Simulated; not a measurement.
Runs of the program on BAs. Symmetry: F-43m, No. 216, cubic system. Conventional cell: a = 4.777 Å, b = 4.777 Å, c = 4.777 Å, α = 90.00°, β = 90.00°, γ = 90.00°. Around As (site symmetry -43m) lie 4 B at 2.07 Å. Around B (site symmetry -43m) lie 4 As at 2.07 Å.

| task | level | potentials or basis | spin | cell | k mesh | cutoff (eV) | smearing | q mesh | points for each segment of the path | other keys | mesh quality | gap on the mesh (eV) | pressure (GPa) | moment (μB) |
| --- | --- | --- | --- | --- | --- | --- | --- | --- | --- | --- | --- | --- | --- | --- |
| phonons | LDA | built-in PAW | collinear, program default start | volume scaled by 1.04 | 8 × 8 × 8 | 420 | gaussian 0.01 eV | 2 × 2 × 2 | 8 | - | not flagged | 1.17 | - | 0.00 |
| single point | PBE+D4 | built-in PAW | SOC, no magnetisation | as given | 10 × 10 × 10 | 420 | fermi-dirac 0.05 eV | - | - | scf.algorithm = direct_min | not flagged | 1.12 | -1.6 | - |
| electron localisation function | LDA+D4 | built-in PAW | SOC, no magnetisation | as given | 10 × 10 × 10 | 420 | tetrahedron | - | - | scf.mixing.algorithm = anderson; scf.mixing.beta = 0.2; … | not flagged | 1.29 | (c) | - |
| relaxation of cell and atoms | r2SCAN+rVV10 | built-in PAW | off | relaxed from: cell strained at random at fixed volume | 7 × 7 × 7 | 500 | fermi-dirac 0.1 eV | - | - | - | not flagged | 1.36 | 0.0 | - |
| electron localisation function | PBE-EpsX | JTH PAW | off | as given | 6 × 6 × 6 | 1350 | fixed | - | - | - | not flagged | 1.81 | 1.4 | - |
| single point | LC-wPBE | PseudoDojo standard (PBE files) | off | as given | 5 × 5 × 5 | 1143 | fermi-dirac 0.1 eV | - | - | - | coarse | (a) | (b) | - |
| atomic charges | PBEsol+D3(BJ) | built-in PAW | off | as given | 10 × 10 × 10 | 420 | gaussian 0.1 eV | - | - | - | not flagged | 1.09 | -4.0 | - |
| relaxation of the atoms | BLYP | built-in PAW earlier set | collinear, ferromagnetic start | atoms relaxed from: atoms moved at random, drawn with an rms of 0.05 Å | 7 × 7 × 7 | 710 | methfessel-paxton 0.05 eV | - | - | - | not flagged | 1.44 | 7.8 | 0.00 |
| topological invariants | PBE+D3(BJ)-ATM | built-in PAW | SOC, no magnetisation | as given | 10 × 10 × 10 | 420 | fixed | - | 14 | - | not flagged | 1.12 | -0.6 | - |
| electric field gradients | r2SCAN+D4 | built-in PAW | SOC, no magnetisation | atoms moved at random, drawn with an rms of 0.02 Å | 7 × 7 × 7 | 500 | gaussian 0.05 eV | - | - | - | not flagged | 1.27 | -0.9 | - |

Task: Estimate the missing entries.

Result: (a) 6.42; (b) -6.2; (c) -8.3.

Caveats: some runs use coarse meshes; the PAW data sets come from PBE, with cores solved anew for the run's functional, which leaves a small shift of forces and pressure (some runs); odd divisions of the mesh miss points on the zone boundary, where band edges often lie, so the gap on the mesh can be too wide (some runs); the thresholds are loose for stress (some runs); with tetrahedron occupations forces and stress needn't match the slope of the energy (some runs); the dispersion damping was fitted for another functional or another form of the correction (some runs); the plane-wave basis is chosen anew once the cell has moved, so the energies of steps on either side of that aren't comparable (some runs); the potentials were made for another functional, which shifts forces and pressure (some runs).

A k mesh can miss the band edges, and rows without SOC leave out spin-orbit coupling on As.

Cost: 10 timed runs behind this needed 13 s to 1.8 min of wall time each (median 56 s), on one thread of Arm Neoverse V2. Among them: PBE+D4 single point with spin-orbit coupling (2 atoms), 13 s; LC-wPBE single point (2 atoms), 37 s; BLYP relaxation (2 atoms), 64 s; LDA phonon run, 78 s. Launch command: `dft run input.yaml --threads 1 --pin off --max-ram 2560MiB --backend cpu --events-out ev --progress --plain --runs-dir out`. The times give a sense of scale, and aren't a controlled comparison. The hosts were shared, so the times are rough. The program was a development build.
